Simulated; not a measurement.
**HgTe: how the energy converges with the cutoff**

HgTe, P3_121, a = 4.655 Å, c = 10.423 Å. This isn't the usual stable structure of the compound. The program: PBEsol, PAW, cutoff varied, Γ-centred 6×6×4 mesh on 6 atoms, Gaussian smearing 0.02 eV; no spin polarisation. Single points at one geometry, the cutoff alone changed; ΔE is the energy at zero smearing over the run at 850 eV (runs within 0.3 meV/atom of it are left out). The runs up to 380 eV lie under the cutoff recommended for these PAW datasets.

| cutoff (eV) | ΔE (meV/atom) |
| --- | --- |
| 150 | 55242.51 |
| 200 | 8897.93 |
| 250 | 1141.51 |
| 300 | 93.74 |
| 350 | 4.97 |
| 380 | 2.28 |
| 420 | 1.55 |
| 460 | ? |

**Question.** Assume ΔE falls exponentially with the cutoff, fit y = ln ΔE against x, the cutoff in eV, to the other rows, and predict the missing value.

**Answer.** y = 10.919, 9.094, 7.040, 4.541, 1.603, 0.824, 0.438. Means x = 292.9, y = 4.9227; Σ(Δx)² = 57943, ΣΔxΔy = -2454; the slope is their ratio. y = 17.33 − 0.04236 x, a factor of ten per 54 eV. At 460 eV this gives ΔE = 0.12 meV/atom. The run gave 0.72, a ratio of 0.17. Between neighbouring rows the decay runs from a factor of ten per 39 eV to one per 239 eV, so one exponential is only a rough guide.

Cost: 12 of the runs behind this (PBEsol single point; inputs of 6 atoms) needed 9 to 96 s of wall time each (median 28 s), on one thread of Arm Neoverse V1. Launch command: `dft run input.yaml --threads 1 --pin off --max-ram 2560MiB --backend cpu --events-out ev --progress --plain --runs-dir out`. The hosts were shared, so the times are rough. The program was a development build.
